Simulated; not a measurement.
CaF2 (P4/mmm), a vibration from a frozen displacement

Computed with DFT r2SCAN, scalar-relativistic, plane waves, PAW. Settings: plane waves to 500 eV, k-mesh 6×6×8 (Γ-centred), Gaussian smearing 0.05 eV. No spin polarisation. Energies are free energies at this smearing, counted from the undisturbed cell; pressure is positive in compression.

Zero of the scan (as given, not relaxed at this level; it stands at -3.3 GPa; this form isn't the usual structure):

```
CELL_PARAMETERS angstrom
3.74957 0.00000 0.00000
0.00000 3.74957 0.00000
0.00000 0.00000 3.02289
ATOMIC_POSITIONS crystal
Ca 0.00000 0.00000 0.50000
F 0.00000 0.50000 0.00000
F 0.50000 0.00000 0.00000
```

Every F atom is moved by x along the Cartesian unit vector (0.577, 0.577, 0.577); the cell and all other atoms stay fixed. The cell's volume is 42.50 Å³; the moved atoms weigh 37.997 u together and the others 40.078 u. Some rows repeat others by symmetry and weren't run.

```csv
x (Å),ΔE (meV/cell),total force on the moved atoms along the move (eV/Å),pressure (GPa)
-0.3000,146.13,1.1326,-0.0669
-0.2625,107.61,0.9263,-0.8609
-0.2250,76.33,0.7456,-1.5357
-0.1875,51.40,0.5872,-2.0970
-0.1500,32.06,0.4473,-2.5495
-0.1125,17.66,0.3224,-2.8973
-0.0750,7.73,0.2087,-3.1435
-0.0375,1.92,0.1024,-3.2902
0.0000,0.00,0.0000,-3.3390
0.0375,1.92,-0.1024,-3.2902
0.0750,7.73,-0.2087,-3.1435
0.1125,17.66,-0.3224,-2.8973
0.1500,32.06,-0.4473,-2.5495
0.1875,51.40,-0.5872,-2.0970
0.2250,76.33,-0.7456,-1.5357
0.2625,107.61,-0.9263,-0.8609
0.3000,146.13,-1.1326,-0.0669
```

What frequency belongs to this motion?

The force constant is k = −dF/dx = 2.731 eV/Å², from the parabola through x = -0.0375, 0 and 0.0375. In every cell the moved atoms swing against the rest, so the mass is μ = m₁m₂/(m₁ + m₂) = 19.505 u, and ν̃ = 521.5 cm⁻¹ × √(|k|/μ) = 195 cm⁻¹, at this cell's pressure of -3.3 GPa. The pattern needn't be a normal mode: ν̃² is then a weighted mean of the squared nonzero frequencies at the zone centre of this cell, taken without macroscopic field, so it lies between the lowest and the highest of them.

How far does the harmonic law reach?

At x = -0.300 Å, kx²/2 = 122.91 meV against the computed 146.13 meV (+18.9 %): the well stiffens in this direction at large amplitude.

The pressure changes with x². What does that say about the frequency under compression?

With E = k(V)x²/2, k ∝ V^(−2γ) and x scaling with the cell as V^(1/3), P − P0 = −∂E/∂V = (2γ − 2/3) ΔE/V. At x = 0.0750 Å, V(P − P0) = 42.50 × 0.19549 / 160.2 eV = 51.86 meV and ΔE = 7.73 meV, so γ = 1/3 + V(P − P0)/(2ΔE) = 3.69. This is the Grüneisen parameter of the motion under uniform scaling of the cell: shrinking the cell evenly by 1 % in volume raises the frequency by about 3.69 %.

Time and hardware: 9 of the runs behind this (r2SCAN single point; inputs of 3 atoms) took 4.4 to 9.8 s of wall time each (median 7.6 s), on one thread of Arm Neoverse V2 or Intel Xeon Platinum 8488C (Sapphire Rapids). Launch command: `dft run input.yaml --threads 1 --pin off --max-ram 2560MiB --backend cpu --events-out ev --progress --plain --runs-dir out`. The hosts were shared with other jobs. The program was a development build.
